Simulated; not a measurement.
# LaI (P6_3/mmc): zero-pressure volume and bulk modulus with revPBE

Aim: take the cell of LaI (P6_3/mmc) to zero pressure with revPBE, then fit an equation of state.

Method: DFT revPBE, scalar-relativistic, plane waves, PAW.

1 further run of the same task is left out (set aside as unsound or not needed).

### Step 1. The structure to begin with

Symmetry: P6_3/mmc, No. 194, hexagonal system. The conventional cell has a = 3.938 Å, b = 3.938 Å, c = 9.667 Å, α = 90.00°, β = 90.00°, γ = 120.00°. La (site symmetry -3m) has 6 I at 3.32 Å as nearest neighbours. Around I (site symmetry -6m2) lie 6 La at 3.32 Å.

Coordinates:

```
La I
1.0
     3.93830    0.00000    0.00000
    -1.96915    3.41067    0.00000
     0.00000    0.00000    9.66717
La I
2 2
Direct
  0.00000 0.00000 0.00000
  0.00000 0.00000 0.50000
  0.33333 0.66667 0.25000
  0.66667 0.33333 0.75000
```

At PBE, an earlier run found 1.10 GPa for this cell of 32.463 Å³/atom (8×8×4 mesh), metallic.

### Step 2. At the given cell

input.yaml

```yaml
crystal:
  lattice:
    - [3.9383017191, 0.0, 0.0]
    - [-1.9691508596, 3.4106693365, 0.0]
    - [0.0, 0.0, 9.6671703696]
  atoms:
    - { symbol: La, position: [0.0, 0.0, 0.0] }
    - { symbol: La, position: [0.0, 0.0, 0.5] }
    - { symbol: I, position: [0.3333333333, 0.6666666667, 0.25] }
    - { symbol: I, position: [0.6666666667, 0.3333333333, 0.75] }
basis:
  ecutwfc: 420
  ecutrho_ratio: 4
kpoints:
  mp_grid: { grid: [8, 8, 4] }
hamiltonian:
  xc: revpbe
scf:
  occupations: { method: gaussian, width: 0.05 }
output:
  forces: true
  stress: true
  eigenvalues: true
relax:
  f_tol: 0.02
  max_steps: 40
  cell: { stress_tol: 0.2, fix: [volume] }
```

Started as:

```console
dft run input.yaml --threads 4 --pin off --max-ram 6144MiB --backend cpu --events-out ev --progress --plain --runs-dir out
```

The log of the run, shortened:

```text
Warning: RAYON_NUM_THREADS=4 ignored (pool sized by the plan → 4); use --threads N
[...]
Pseudopotentials: kind: paw
Pseudopotential: La, paw, valence charge 11, recommended cutoff 420 eV (normal), La.paw
Pseudopotential: I, paw, valence charge 17, recommended cutoff 420 eV (normal), I.paw
Functional definition: revPBE
[...]
Crystal: 4 atoms, lattice volume = 129.852 Å³
Basis set: ecut = 420 eV, 2577 PW (Γ), exchange–correlation on 54×54×144 points (8 copies of the dense FFT grid, shifted against one another)
Bands: 34, of which v1, the nominal top of the filled ones, is band 28 counted from 1 (27 counted from 0)
Symmetry: 24 space group operations
Space group: P63/mmc (ITA 194), of the structure as read, at distance tolerance 5.1e-5 Å
k-points: 30 of 256
[...]
SCF iter   1: F=—  HF=-27556.791952 eV  |F-HF|=—  |Δ(HF+E_count)|=         —  Δρ=2.96e-3  dr2=1.53e-2  ethr=1.77e-3  ⟨swp⟩=9.1  Hψ=5179  notcnv=0
[...]
the search or the solves at the SCF's close seem to have found levels that the self-consistency loop had missed (the run counts 1). By its estimate they hold under 1e-12 electrons; where the run keeps them, the occupations were computed again with them
[...]
relax step   1: F+E_penalty+E_count = -27556.79074408 eV  Δ(F+E_penalty+E_count) = +0.000e0 eV  max|allowed force component| = 4.626e-18 eV/Å  Δτ_max = 0.0000 Å  P = +2.288 GPa  Ω = 129.852 Å³  fix = [volume]  reactions: volume +2.288 GPa  (7 SCF iters, dr2 threshold 1.00e-7 eV, accepted)
[...]
relax step   2: F+E_penalty+E_count = -27556.79074409 eV  Δ(F+E_penalty+E_count) = -3.758e-9 eV  max|allowed force component| = 5.204e-18 eV/Å  Δτ_max = 0.0000 Å  P = +2.288 GPa  Ω = 129.852 Å³  fix = [volume]  reactions: volume +2.288 GPa  stress off target by 4.21e-2 GPa on what of the [...]
SCF converged after 4 iterations
Free energy (F): -27556.790744 eV
[...]
E sigma→0 (E₀):  -27556.788525 eV
Entropy (-TS):   -0.004438 eV (-1.109 meV/atom)
Fermi energy:    12.383252 eV
[...]
--- Forces (eV/Å), atoms counted from 1 ---
  atom   1  La     0.00000000    -0.00000000     0.00000000
  atom   2  La    -0.00000000     0.00000000     0.00000000
  atom   3  I     -0.00000000    -0.00000000     0.00000000
  atom   4  I      0.00000000     0.00000000     0.00000000
[...]
--- Stress (GPa, compression-positive) ---
        2.267124      -0.000000       0.000000
       -0.000000       2.267124      -0.000000
        0.000000      -0.000000       2.330210
  P = ⅓ Tr σ = 2.2882 GPa (22.882 kbar)
--- Band table (eV; the first three rows and the last of 30) ---
[...]
--- Relaxed structure (1 steps of the walk, 1 accepted, 1 SCFs on fresh bases) ---
  F+E_penalty+E_count = -27556.79074409 eV   max|allowed force component| = 5.204e-18 eV/Å   (the final SCF, on the basis selected at the relaxed cell)
  cell:  # Å, volume = 129.8518 Å³
    - [3.9383017190950773, 2.8867555524751674e-11, 0.0]
    - [-1.9691508595725387, 3.4106693364898293, 0.0]
    - [0.0, 0.0, 9.6671703696]
  atoms:
    - { symbol: La, position: [0.0, 0.0, 0.0] }
    - { symbol: La, position: [0.0, 0.0, 0.49999999999999994] }
    - { symbol: I, position: [0.33333333333333326, 0.6666666666666666, 0.24999999999999997] }
    - { symbol: I, position: [0.6666666666666665, 0.3333333333333333, 0.7499999999999999] }
```

It took 4.3 s on 4 threads of Intel Xeon Platinum 8559C (Emerald Rapids), shared host; peak memory 0.57 GiB.

Step by step:

```csv
step,energy from step 1 (meV/atom),largest force component (eV/Å),pressure (GPa),volume (Å³/atom)
1,0.0,0.000,2.29,32.463
2,0.0,0.000,2.29,32.463
```

Step 1 is the start. Step 2 repeats the geometry before it on a plane-wave basis chosen anew for the final cell, which leaves the energy as it was.

Result: volume 32.463 Å³/atom, pressure 2.29 GPa, no gap.

### Step 3. Stepping to 32.958 Å³/atom

input.yaml: that of step 2 with these lines changed.

```diff
@@ -2,5 +2,5 @@
   lattice:
-    - [3.9383017191, 0.0, 0.0]
-    - [-1.9691508596, 3.4106693365, 0.0]
-    - [0.0, 0.0, 9.6671703696]
+    - [3.9582261618, 0.0, 0.0]
+    - [-1.9791130809, 3.42792441, 0.0]
+    - [0.0, 0.0, 9.7160779943]
   atoms:
@@ -24,4 +24,4 @@
 relax:
-  f_tol: 0.02
+  f_tol: 0.01
   max_steps: 40
-  cell: { stress_tol: 0.2, fix: [volume] }
+  cell: { stress_tol: 0.1, fix: [volume] }
```

Started as:

```console
dft run input.yaml --threads 4 --pin off --max-ram 6144MiB --backend cpu --events-out ev --progress --plain --runs-dir out
```

The log of the run, shortened:

```text
Warning: RAYON_NUM_THREADS=4 ignored (pool sized by the plan → 4); use --threads N
[...]
[... 4 set-up lines as earlier in the session ...]
[...]
Crystal: 4 atoms, lattice volume = 131.833 Å³
Basis set: ecut = 420 eV, 2577 PW (Γ), exchange–correlation on 54×54×144 points (8 copies of the dense FFT grid, shifted against one another)
Bands: 34, of which v1, the nominal top of the filled ones, is band 28 counted from 1 (27 counted from 0)
[... 2 set-up lines as earlier in the session ...]
k-points: 30 of 256
[...]
SCF iter   1: F=—  HF=-27556.816735 eV  |F-HF|=—  |Δ(HF+E_count)|=         —  Δρ=2.90e-3  dr2=1.48e-2  ethr=1.77e-3  ⟨swp⟩=9.5  Hψ=5216  notcnv=0
[...]
  atom   2  La     0.00000000     0.00000000     0.00000000
  atom   3  I      0.00000000    -0.00000000     0.00000000
  atom   4  I      0.00000000     0.00000000     0.00000000
[...]
--- Stress (GPa, compression-positive) ---
        1.562827      -0.000000       0.000000
        0.000000       1.562827       0.000000
        0.000000       0.000000       1.620943
  P = ⅓ Tr σ = 1.5822 GPa (15.822 kbar)
--- Band table (eV; the first three rows and the last of 30) ---
[...]
--- Relaxed structure (1 steps of the walk, 1 accepted, 1 SCFs on fresh bases) ---
  F+E_penalty+E_count = -27556.81459558 eV   max|allowed force component| = 4.626e-18 eV/Å   (the final SCF, on the basis selected at the relaxed cell)
  cell:  # Å, volume = 131.8326 Å³
    - [3.958226161775189, 0.0, 0.0]
    - [-1.9791130808875945, 3.427924410021487, 0.0]
    - [0.0, 0.0, 9.7160779943]
  atoms:
    - { symbol: La, position: [0.0, 0.0, 0.0] }
    - { symbol: La, position: [0.0, 0.0, 0.5] }
    - { symbol: I, position: [0.33333333333333337, 0.6666666666666667, 0.25] }
    - { symbol: I, position: [0.6666666666666666, 0.33333333333333337, 0.75] }
```

Run time: 4.8 s. Hardware: 4 threads of Intel Xeon Platinum 8559C (Emerald Rapids), shared host; peak memory 0.57 GiB.

Relaxation path:

```csv
step,energy from step 1 (meV/atom),largest force component (eV/Å),pressure (GPa),volume (Å³/atom)
1,0.0,0.000,1.58,32.958
2,0.0,0.000,1.58,32.958
```

Step 1 is the start. Step 2 repeats the geometry before it on a plane-wave basis chosen anew for the final cell, which leaves the energy as it was. The run keeps the 24 symmetry operations that it found, so it can't reach a distortion that breaks them.

Read off: volume 32.958 Å³/atom, pressure 1.58 GPa, a metal on this mesh.

### Step 4. Stepping to 34.242 Å³/atom

input.yaml: that of step 3 with these lines changed.

```diff
@@ -2,5 +2,5 @@
   lattice:
-    - [3.9582261618, 0.0, 0.0]
-    - [-1.9791130809, 3.42792441, 0.0]
-    - [0.0, 0.0, 9.7160779943]
+    - [4.0089747209, 0.0, 0.0]
+    - [-2.0044873604, 3.4718739514, 0.0]
+    - [0.0, 0.0, 9.8406481776]
   atoms:
@@ -24,4 +24,4 @@
 relax:
-  f_tol: 0.01
+  f_tol: 0.04
   max_steps: 40
-  cell: { stress_tol: 0.1, fix: [volume] }
+  cell: { stress_tol: 0.4, fix: [volume] }
```

Started as:

```console
dft run input.yaml --threads 4 --pin off --max-ram 6144MiB --backend cpu --events-out ev --progress --plain --runs-dir out
```

The log of the run, shortened:

```text
Warning: RAYON_NUM_THREADS=4 ignored (pool sized by the plan → 4); use --threads N
[...]
[... 4 set-up lines as earlier in the session ...]
[...]
Crystal: 4 atoms, lattice volume = 136.969 Å³
Basis set: ecut = 420 eV, 2685 PW (Γ), exchange–correlation on 54×54×144 points (8 copies of the dense FFT grid, shifted against one another)
Bands: 34, of which v1, the nominal top of the filled ones, is band 28 counted from 1 (27 counted from 0)
[... 1 set-up line as earlier in the session ...]
Space group: P63/mmc (ITA 194), of the structure as read, at distance tolerance 5.2e-5 Å
k-points: 30 of 256
[...]
SCF iter   1: F=—  HF=-27556.842071 eV  |F-HF|=—  |Δ(HF+E_count)|=         —  Δρ=2.78e-3  dr2=1.42e-2  ethr=1.77e-3  ⟨swp⟩=10.0  Hψ=5167  notcnv=0
[...]
  atom   3  I      0.00000000     0.00000000     0.00000000
  atom   4  I     -0.00000000    -0.00000000    -0.00000000
[...]
--- Stress (GPa, compression-positive) ---
       -0.025046       0.000000       0.000000
        0.000000      -0.025046      -0.000000
        0.000000      -0.000000       0.099769
  P = ⅓ Tr σ = 0.0166 GPa (0.166 kbar)
--- Band table (eV; the first three rows and the last of 30) ---
[...]
--- Relaxed structure (1 steps of the walk, 1 accepted, 1 SCFs on fresh bases) ---
  F+E_penalty+E_count = -27556.83927289 eV   max|allowed force component| = 1.677e-17 eV/Å   (the final SCF, on the basis selected at the relaxed cell)
  cell:  # Å, volume = 136.9686 Å³
    - [4.0089747208832405, -2.886761409439088e-11, 0.0]
    - [-2.0044873604166202, 3.471873951428949, 0.0]
    - [0.0, 0.0, 9.8406481776]
  atoms:
    - { symbol: La, position: [0.0, 0.0, 0.0] }
    - { symbol: La, position: [0.0, 0.0, 0.5000000000000001] }
    - { symbol: I, position: [0.33333333333333337, 0.6666666666666667, 0.25000000000000006] }
    - { symbol: I, position: [0.6666666666666667, 0.33333333333333337, 0.7500000000000001] }
```

It took 4.9 s on 4 threads of Intel Xeon Platinum 8559C (Emerald Rapids), shared host; peak memory 0.58 GiB.

How the relaxation went:

```csv
step,energy from step 1 (meV/atom),largest force component (eV/Å),pressure (GPa),volume (Å³/atom)
1,0.0,0.000,0.02,34.242
2,0.0,0.000,0.02,34.242
```

Step 1 is the start. Step 2 repeats the geometry before it on a plane-wave basis chosen anew for the final cell, which leaves the energy as it was. The run keeps the 24 symmetry operations that it found, so it can't reach a distortion that breaks them.

In short: volume 34.242 Å³/atom, pressure 0.02 GPa, metallic.

### Step 5. Stepping to 34.257 Å³/atom

input.yaml: that of step 4 with these lines changed.

```diff
@@ -2,5 +2,5 @@
   lattice:
-    - [4.0089747209, 0.0, 0.0]
-    - [-2.0044873604, 3.4718739514, 0.0]
-    - [0.0, 0.0, 9.8406481776]
+    - [4.0095647444, 0.0, 0.0]
+    - [-2.0047823722, 3.4723849268, 0.0]
+    - [0.0, 0.0, 9.8420964815]
   atoms:
@@ -24,4 +24,4 @@
 relax:
-  f_tol: 0.04
+  f_tol: 0.01
   max_steps: 40
-  cell: { stress_tol: 0.4, fix: [volume] }
+  cell: { stress_tol: 0.1, fix: [volume] }
```

Started as:

```console
dft run input.yaml --threads 4 --pin off --max-ram 6144MiB --backend cpu --events-out ev --progress --plain --runs-dir out
```

The log of the run, shortened:

```text
Warning: RAYON_NUM_THREADS=4 ignored (pool sized by the plan → 4); use --threads N
[...]
[... 4 set-up lines as earlier in the session ...]
[...]
Crystal: 4 atoms, lattice volume = 137.029 Å³
Basis set: ecut = 420 eV, 2685 PW (Γ), exchange–correlation on 54×54×144 points (8 copies of the dense FFT grid, shifted against one another)
Bands: 34, of which v1, the nominal top of the filled ones, is band 28 counted from 1 (27 counted from 0)
[... 2 set-up lines as earlier in the session ...]
k-points: 30 of 256
[...]
SCF iter   1: F=—  HF=-27556.842175 eV  |F-HF|=—  |Δ(HF+E_count)|=         —  Δρ=2.78e-3  dr2=1.43e-2  ethr=1.77e-3  ⟨swp⟩=10.0  Hψ=5136  notcnv=0
[...]
  atom   3  I     -0.00000000     0.00000000     0.00000000
  atom   4  I     -0.00000000    -0.00000000     0.00000000
[...]
--- Stress (GPa, compression-positive) ---
       -0.041840      -0.000000      -0.000000
        0.000000      -0.041840      -0.000000
       -0.000000      -0.000000       0.084092
  P = ⅓ Tr σ = 0.0001 GPa (0.001 kbar)
--- Band table (eV; the first three rows and the last of 30) ---
[...]
--- Relaxed structure (1 steps of the walk, 1 accepted, 1 SCFs on fresh bases) ---
  F+E_penalty+E_count = -27556.83927662 eV   max|allowed force component| = 1.388e-17 eV/Å   (the final SCF, on the basis selected at the relaxed cell)
  cell:  # Å, volume = 137.0291 Å³
    - [4.009564744417979, 0.0, 0.0]
    - [-2.0047823722089895, 3.47238492678443, 0.0]
    - [0.0, 0.0, 9.8420964815]
  atoms:
    - { symbol: La, position: [0.0, 0.0, 0.0] }
    - { symbol: La, position: [0.0, 0.0, 0.49999999999999994] }
    - { symbol: I, position: [0.3333333333333333, 0.6666666666666666, 0.24999999999999997] }
    - { symbol: I, position: [0.6666666666666666, 0.3333333333333333, 0.7499999999999999] }
```

Wall time 4.4 s (4 threads of Intel Xeon Platinum 8559C (Emerald Rapids), shared host); peak memory 0.59 GiB.

The steps of the relaxation:

```csv
step,energy from step 1 (meV/atom),largest force component (eV/Å),pressure (GPa),volume (Å³/atom)
1,0.0,0.000,0.00,34.257
2,0.0,0.000,0.00,34.257
```

Step 1 is the start. Step 2 repeats the geometry before it on a plane-wave basis chosen anew for the final cell, which leaves the energy as it was. The run keeps the 24 symmetry operations that it found, so it can't reach a distortion that breaks them.

Result: volume 34.257 Å³/atom, pressure 0.00 GPa, a metal on this mesh.

(Continued in part 2 of 2.)
